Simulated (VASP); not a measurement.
# HfS2 (P-3m1) in VASP: a series of runs

Aim: see how the results for HfS2 move with the level of theory and the settings. Levels: PBEsol, r2SCAN. Tasks: single point.

Everything below comes from runs of VASP 6.6.1. Logs are shortened: lines on timing, memory, paths and dates and some standing lists are left out, and cuts for length are marked.

**1. The cell of the first run**

It takes space group P-3m1 (No. 164, trigonal). Conventional cell: a = 3.640 Å, b = 3.640 Å, c = 6.056 Å, α = 90.00°, β = 90.00°, γ = 120.00°. Hf (site symmetry -3m) has 6 S at 2.54 Å within 3.4 Å. S (site symmetry 3m) has 3 Hf at 2.54 Å within 3.4 Å.

**2. Single point, PBEsol**

Contents of INCAR:

```
SYSTEM = HfS2
PREC = Accurate ; ENCUT = 500
EDIFF = 1E-6 ; ISMEAR = 0
SIGMA = 0.01 ; LREAL = .FALSE.
LASPH = .TRUE. ; NELM = 120
ALGO = Normal ; ISIF = 2
LWAVE = .FALSE. ; LCHARG = .TRUE.
GGA = PS ; LELF = .TRUE.
LVHAR = .TRUE. ; NBANDS = 18
GGA_COMPAT = .FALSE. ; LUSENCCL = .FALSE.
```

Contents of KPOINTS:

```
Automatic mesh
0
G
  6 6 4
  0 0 0
```

Contents of POSCAR:

```
HfS2
1.0
    3.6396641800      0.0000000000      0.0000000000
   -1.8198320900      3.1520416411      0.0000000000
    0.0000000000      0.0000000000      6.0555624700
Hf S
1 2
Direct
    0.0000000000      0.0000000000      0.0000000000
    0.6666666667      0.3333333333      0.7641306039
    0.3333333333      0.6666666667      0.2358693961
```

Potentials or basis: VASP PAW PBE potentials, release 64 (Hf_pv, S).

Run with:

```sh
cat potpaw_PBE.64/Hf_pv/POTCAR potpaw_PBE.64/S/POTCAR > POTCAR
mpirun -np 1 vasp_std > vasp.out
```

OUTCAR:

```text
SYSTEM = HfS2
   PREC = Accurate
   ENCUT = 500
   EDIFF = 1E-6
   ISMEAR = 0
   LREAL = .FALSE.
   LASPH = .TRUE.
   NELM = 120
   ISIF = 2
   GGA = PS

 ion  position               nearest neighbor table
   1  0.000  0.000  0.000-   2 2.54   3 2.54   3 2.54   2 2.54   2 2.54   3 2.54
   2  0.667  0.333  0.764-   1 2.54   1 2.54   1 2.54
   3  0.333  0.667  0.236-   1 2.54   1 2.54   1 2.54

  LATTYP: Found a hexagonal cell.
 ALAT       =     3.6396641800
 C/A-ratio  =     1.6637695596

  Lattice vectors:

 A1 = (   3.6396641800,   0.0000000000,   0.0000000000)
 A2 = (  -1.8198320900,   3.1520416411,   0.0000000000)
 A3 = (   0.0000000000,   0.0000000000,   6.0555624700)

Analysis of symmetry for initial positions (statically):
=====================================================================
 Subroutine PRICEL returns:
 Original cell was already a primitive cell.

 Routine SETGRP: Setting up the symmetry group for a
 hexagonal supercell.

 Subroutine GETGRP returns: Found 12 space group operations
 (whereof 12 operations were pure point group operations)
 out of a pool of 24 trial point group operations.

The static configuration has the point symmetry D_3d.

Analysis of symmetry for dynamics (positions and initial velocities):
=====================================================================
 Subroutine PRICEL returns:
 Original cell was already a primitive cell.

 Routine SETGRP: Setting up the symmetry group for a
 hexagonal supercell.

 Subroutine GETGRP returns: Found 12 space group operations
 (whereof 12 operations were pure point group operations)
 out of a pool of 24 trial point group operations.

The dynamic configuration has the point symmetry D_3d.

 Subroutine INISYM returns: Found 12 space group operations
 (whereof 12 operations are pure point group operations),
 and found     1 'primitive' translations

----------------------------------------------------------------------------------------

                                     Primitive cell

  volume of cell :      69.4717

  direct lattice vectors                    reciprocal lattice vectors
     3.639664180  0.000000000  0.000000000     0.274750623  0.158627346 -0.000000000
    -1.819832090  3.152041641  0.000000000     0.000000000  0.317254692  0.000000000
     0.000000000  0.000000000  6.055562470     0.000000000 -0.000000000  0.165137426

  length of vectors
     3.639664180  3.639664180  6.055562470     0.317254692  0.317254692  0.165137426

  position of ions in fractional coordinates (direct lattice)
     0.000000000  0.000000000  0.000000000
     0.666666667  0.333333333  0.764130604
     0.333333333  0.666666667  0.235869396

  ion indices of the primitive-cell ions
   primitive index   ion index
                 1           1
                 2           2
                 3           3

----------------------------------------------------------------------------------------

 KPOINTS: Automatic mesh

Automatic generation of k-mesh.
 Grid dimensions read from file:
 generate k-points for:    6    6    4

 Generating k-lattice:

  Cartesian coordinates                     Fractional coordinates (reciprocal lattice)
     0.045791770  0.026437891 -0.000000000     0.166666667  0.000000000  0.000000000
     0.000000000  0.052875782  0.000000000     0.000000000  0.166666667  0.000000000
     0.000000000 -0.000000000  0.041284357     0.000000000  0.000000000  0.250000000

  Length of vectors
     0.052875782  0.052875782  0.041284357

  Shift w.r.t. Gamma in fractional coordinates (k-lattice)
     0.000000000  0.000000000  0.000000000

 Subroutine IBZKPT returns following result:
 ===========================================

 Found     24 irreducible k-points:

 Following reciprocal coordinates:
            Coordinates               Weight
  0.000000  0.000000  0.000000      1.000000
  0.166667  0.000000  0.000000      6.000000
  0.333333  0.000000  0.000000      6.000000
  0.500000  0.000000  0.000000      3.000000
  0.166667  0.166667  0.000000      6.000000
  0.333333  0.166667  0.000000     12.000000
[... 16 lines left out ...]
  0.333333  0.166667  0.500000     12.000000
  0.333333  0.333333  0.500000      2.000000
   k-points           NKPTS =     24   k-points in BZ     NKDIM =     24   number of bands    NBANDS=     18
   number of dos      NEDOS =    301   number of ions     NIONS =      3
   total plane-waves  NPLWV =  37632
   dimension x,y,z NGX =    28 NGY =   28 NGZ =   48
   dimension x,y,z NGXF=    56 NGYF=   56 NGZF=   96
   ions per type =               1   2
   NGX,Y,Z   is equivalent  to a cutoff of  12.79, 12.79, 13.18 a.u.
   NGXF,Y,Z  is equivalent  to a cutoff of  25.58, 25.58, 26.36 a.u.
 SYSTEM =  HfS2
   PREC   = accura    normal or accurate (medium, high low for compatibility)
   ISTART =      0    job   : 0-new  1-cont  2-samecut
   ICHARG =      2    charge: 1-file 2-atom 10-const
   ISPIN  =      1    spin polarized calculation?
   LNONCOLLINEAR =      F non collinear calculations
   LSORBIT =      F    spin-orbit coupling
   LASPH  =      T    aspherical Exc in radial PAW
   ENCUT  =  500.0 eV  36.75 Ry    6.06 a.u.   6.64  6.64 11.04*2*pi/ulx,y,z
   NELM   =    120;   NELMIN=  2; NELMDL= -5     # of ELM steps
   EDIFF  = 0.1E-05   stopping-criterion for ELM
   LREAL  =      F    real-space projection
   EDIFFG = 0.1E-04   stopping-criterion for IOM
   NSW    =      0    number of steps for IOM
   IBRION =     -1    ionic relax: 0-MD 1-quasi-New 2-CG
   NFREE  =      0    steps in history (QN), initial steepest desc. (CG)
   ISIF   =      2    stress and relaxation
   ISYM   =      2    0-nonsym 1-usesym 2-fastsym
   POTIM  = 0.5000    time-step for ionic-motion
   TEBEG  =    0.0;   TEEND  =   0.0 temperature during run
   PSTRESS=    0.0 pullay stress
   NELECT =      22.0000    total number of electrons
   NUPDOWN=      -1.0000    fix difference up-down
   EMIN   =  10.00;   EMAX   =-10.00  energy-range for DOS
   EFERMI =   0.00;   METHOD = LEGACY
   ISMEAR =     0;   SIGMA  =   0.01  broadening in eV -4-tet -1-fermi 0-gaus
   EFERMI_NEDOS =   21; number of points for ismear=-14 and -15
   IALGO  =     38    algorithm
   IMIX   =      4    mixing-type and parameters
     AMIX     =   0.40;   BMIX     =  1.00
     AMIX_MAG =   1.60;   BMIX_MAG =  1.00
  volume/ion in A,a.u.               =      23.16       156.27
  Fermi-wavevector in a.u.,A,eV,Ry     =   1.115869  2.108686 16.941474  1.245163
  Thomas-Fermi vector in A             =   2.252478
   LORBIT       =      0    0 simple, 1 ext, 2 COOP (PROOUT), +10 PAW based schemes
   GGA     = PS    functional components
   LHFCALC =     F    Hartree Fock is set to
   AEXX    =    0.0000 exact exchange contribution
   IVDW    =     0    specifies the selected vdW correction
   LEPSILON=     F    determine dielectric tensor
   LRPA    =     F    only Hartree local field effects (RPA)
 non-spin polarized calculation
 Gauss-broadening in eV      SIGMA  =   0.01
  energy-cutoff  :      500.00
  volume of cell :       69.47
 maximum number of plane-waves:      1798
 NGX is ok and might be reduce to    28
   NGX = 13   NGY = 13   NGZ = 23

 number of electron      21.9999999 magnetization

 Free energy of the ion-electron system (eV)
  ---------------------------------------------------
  ext. energy  EPLUGINS =         0.00000000
  ---------------------------------------------------
  free energy    TOTEN  =       -24.03945511 eV

  energy without entropy =      -24.03945511  energy(sigma->0) =      -24.03945511

 E-fermi :   2.8317     XC(G=0):  -9.5997

 val. band max:        2.7633592787   @ k =   0.0000   0.0000   0.0000
 cond. band min:       3.9004696633   @ k =   0.5000   0.0000   0.5000
 fundamental gap:      1.1371103846
 Fermi energy:         2.8316745954

 k-point     1 :       0.0000    0.0000    0.0000
  band No.  band energies     occupation
      1     -27.8592      2.00000
      2     -27.7417      2.00000
      3     -27.7417      2.00000
      4     -10.1952      2.00000
      5      -8.5179      2.00000
      6      -1.8064      2.00000
[... 10 lines left out ...]
     17       8.3721      0.00000
     18       8.5648      0.00000

 k-point     2 :       0.1667    0.0000    0.0000
  band No.  band energies     occupation
      1     -27.8499      2.00000
      2     -27.7903      2.00000
      3     -27.7526      2.00000
      4      -9.8820      2.00000
      5      -8.5650      2.00000
      6      -1.4329      2.00000
[... 10 lines left out ...]
     17       9.3756      0.00000
     18      10.2546      0.00000

 k-point     3 :       0.3333    0.0000    0.0000
  band No.  band energies     occupation
      1     -27.8862      2.00000
      2     -27.8308      2.00000
      3     -27.7744      2.00000
      4      -9.1983      2.00000
      5      -8.6257      2.00000
      6      -1.2839      2.00000
[... 10 lines left out ...]
     17      10.0193      0.00000
     18      10.6406      0.00000

 k-point     4 :       0.5000    0.0000    0.0000
  band No.  band energies     occupation
      1     -27.9331      2.00000
      2     -27.8215      2.00000
      3     -27.7852      2.00000
      4      -8.9333      2.00000
      5      -8.5048      2.00000
      6      -2.0427      2.00000
[... 375 lines left out ...]
      4      -9.2246      2.00000
      5      -8.7980      2.00000
      6      -0.9364      2.00000
[... 10 lines left out ...]
     17      10.7654      0.00000
     18      11.4322      0.00000

 k-point    23 :       0.3333    0.1667    0.5000
  band No.  band energies     occupation
      1     -27.9082      2.00000
      2     -27.8221      2.00000
      3     -27.8101      2.00000
      4      -8.8628      2.00000
      5      -8.5792      2.00000
      6      -1.6317      2.00000
[... 10 lines left out ...]
     17      10.1006      0.00000
     18      10.2264      0.00000

 k-point    24 :       0.3333    0.3333    0.5000
  band No.  band energies     occupation
      1     -27.8740      2.00000
      2     -27.8740      2.00000
      3     -27.8172      2.00000
      4      -8.6240      2.00000
      5      -8.6240      2.00000
      6      -0.9494      2.00000
[... 10 lines left out ...]
     17      11.0198      0.00000
     18      11.4408      0.00000

------------------------ aborting loop because EDIFF is reached ----------------------------------------

  FORCE on cell =-STRESS in cart. coord.  units (eV):
  Direction    XX          YY          ZZ          XY          YZ          ZX
  --------------------------------------------------------------------------------------
  -------------------------------------------------------------------------------------
  Total       -1.0212090     -1.0212090     -0.3067759     -0.0000000      0.0000000      0.0000000
  in kB      -23.5514412    -23.5514412     -7.0749620     -0.0000000      0.0000000      0.0000000
  external PRESSURE =     -18.0592814 kB  Pullay stress =       0.0000000 kB

 VOLUME and BASIS-vectors are now :
 -----------------------------------------------------------------------------
  energy-cutoff  :      500.00
  volume of cell :       69.47
      direct lattice vectors                 reciprocal lattice vectors
     3.639664180  0.000000000  0.000000000     0.274750623  0.158627346 -0.000000000
    -1.819832090  3.152041641  0.000000000     0.000000000  0.317254692  0.000000000
     0.000000000  0.000000000  6.055562470     0.000000000 -0.000000000  0.165137426

 POSITION                                       TOTAL-FORCE (eV/Angst)
 -----------------------------------------------------------------------------------
      0.00000      0.00000      0.00000        -0.000000      0.000000      0.000000
      1.81983      1.05068      4.62724        -0.000000      0.000000      0.061751
     -0.00000      2.10136      1.42832         0.000000     -0.000000     -0.061751
 -----------------------------------------------------------------------------------
    total drift:                                0.000000     -0.000000      0.000000

  FREE ENERGIE OF THE ION-ELECTRON SYSTEM (eV)
  ---------------------------------------------------
  free  energy   TOTEN  =       -24.0394551063 eV

  energy  without entropy=      -24.0394551063  energy(sigma->0) =      -24.03945511
```

Wall time 29 s (1 × NVIDIA H100 80GB with 1 thread of AMD EPYC 7R13 (Zen 3), shared host); peak memory 1.3 GiB.

What came out:

| Quantity | Value |
| --- | --- |
| Free energy | -24.0395 eV |
| Pressure | -1.8 GPa |
| Largest force | 0.062 eV/Å |
| Band gap on the k mesh | 1.14 eV (least direct gap 1.91 eV) |

Forces in eV/Å, atoms in the order of the input:
```
Hf   0.000  0.000  0.000
S    0.000  0.000  0.062
S    0.000  0.000 -0.062
```

Stress tensor (GPa, compression positive):
```
-2.36  0.00  0.00
 0.00 -2.36  0.00
 0.00  0.00 -0.71
```

Levels at points of the mesh, in eV from the valence-band top:
| k point | band 8 | band 9 | band 10 | band 11 | band 12 | band 13 | band 14 | band 15 |
| --- | --- | --- | --- | --- | --- | --- | --- | --- |
| (0.00, 0.00, 0.00) | -2.73 | -0.04 | 0.00 | 0.00 | 1.99 | 1.99 | 2.66 | 5.39 |
| (0.50, 0.00, 0.00) | -2.42 | -2.39 | -1.74 | -1.21 | 1.28 | 4.03 | 4.03 | 6.32 |
| (0.00, 0.00, 0.50) | -2.71 | -1.61 | -0.09 | -0.09 | 1.96 | 1.96 | 2.91 | 5.93 |
| (0.50, 0.00, 0.50) | -2.52 | -2.26 | -1.03 | -0.88 | 1.14 | 4.02 | 4.07 | 5.76 |

Caveat: the PAW data sets were made with another functional, which shifts forces and pressure a little; spin-orbit coupling is left out, which moves the levels of the heavy elements; this functional lacks dispersion, which binds the layers, so the pressure and a relaxed spacing across them are unreliable.

[end of part 1 of 2]
